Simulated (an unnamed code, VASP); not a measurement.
## One calculation of SnTe, two programs

```
CELL_PARAMETERS angstrom
0.00000 3.15085 3.15085
3.15085 0.00000 3.15085
3.15085 3.15085 0.00000
ATOMIC_POSITIONS crystal
Sn 0.00000 0.00000 0.00000
Te 0.50000 0.50000 0.50000
```

Alike in both runs: task relaxation of cell and atoms; functional PBEsol; k mesh 10 × 10 × 10; occupations gaussian, width 0.01 eV; no spin polarisation.

```csv
,VASP,unnamed code
version,VASP 6.6.1,unnamed code
potentials or method,"VASP PAW PBE potentials, release 64 (Sn_d, Te)","scalar-relativistic, plane waves, PAW"
plane-wave cutoff (eV),600,420
valence electrons in the cell,20,30
```

|  | VASP | unnamed code | unnamed code less VASP |
| --- | --- | --- | --- |
| gap on the k mesh at the Fermi level, each at its own relaxed structure (eV) | 0.16 | 0.16 | +0.001 |
| relaxed volume (Å³/atom) | 31.10 | 31.08 | -0.024 |
| relaxed cell length with the largest relative difference (Å) | 4.447 | 4.446 | -0.0011 |

The two sets of potentials don't hold the same shells in valence.

Caveats: the PAW data sets were made with another functional, which shifts forces and pressure a little (VASP); spin-orbit coupling is left out, which moves the levels of the heavy elements.

How long it took:

|  | VASP | unnamed code |
| --- | --- | --- |
| wall time | not given | 20 s |
| run on | 1 core | 1 thread |
| processor | Intel Xeon 6975P-C (Granite Rapids) | Intel Xeon Platinum 8488C (Sapphire Rapids) |
| launch command | `mpirun -np 1 vasp_std > vasp.out` | `dft run input.yaml --threads 1 --pin off --max-ram 4096MiB --backend cpu --events-out ev --progress --plain --runs-dir out` |

Each time is that of a single run on a host shared with other jobs, which can slow it. The unnamed code's time covers its whole relaxation, of 4 steps. The unnamed code was a development build. These times show the scale of the cost.
